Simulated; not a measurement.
Cu3Pt: how the free axis answers a strain

Cu3Pt, Pm-3m, a = 3.666 Å. The structure is a COD entry; whether it is the stable form wasn't checked. The program: PBEsol, PAW, 420 eV, Γ-centred 14×14×14 mesh on 4 atoms, Gaussian smearing 0.10 eV; no spin polarisation. Series: biaxial strain in the a-b plane, c and atoms relaxed; x is the strain in per cent. y is the change of c in per cent of 3.667 Å.

```tsv
x (%)	y (%)
-6.0	?
-4.0	5.46
-2.0	2.87
0.0	0.00
2.0	-2.88
4.0	-5.92
6.0	-9.04
```

**Question.** Fit y = c1 x + c2 x² to the other rows, say what c1 measures, and predict the missing y.

**Answer.** Least squares on the rows shown. y = −1.425 x − 0.01356 x². With no stress along c, c1 = −2C12/C11 = -1.425. At −2 the volume would not change at all; a value this near to it means that the crystal resists a change of volume much more than one of shape. At x = -6.0 the fit asked for gives 8.06 %. The run gave 7.94 %, so the fit is 0.12 % too high, 0.71 % of the span of the series, against an rms of 0.04 % on the fitted rows. The row lies outside the fitted range. With a term in x³ added, a fit to the same known rows predicts 8.02 %, which recovers part of the miss; the known rows don't hold the rest.

Spin–orbit coupling is left out, which can shift energies with elements as heavy as these.

Wall times with 4 atoms in the input, where recorded: PBEsol single point, 16 s on one thread of Arm Neoverse V1; PBEsol cell relaxation (6 runs), 2.8 to 4.4 min each on one thread of Intel Xeon Platinum 8259CL (Skylake/Cascade Lake). Each time covers all that its run computed. The hosts were shared with other jobs. The program was a development build.
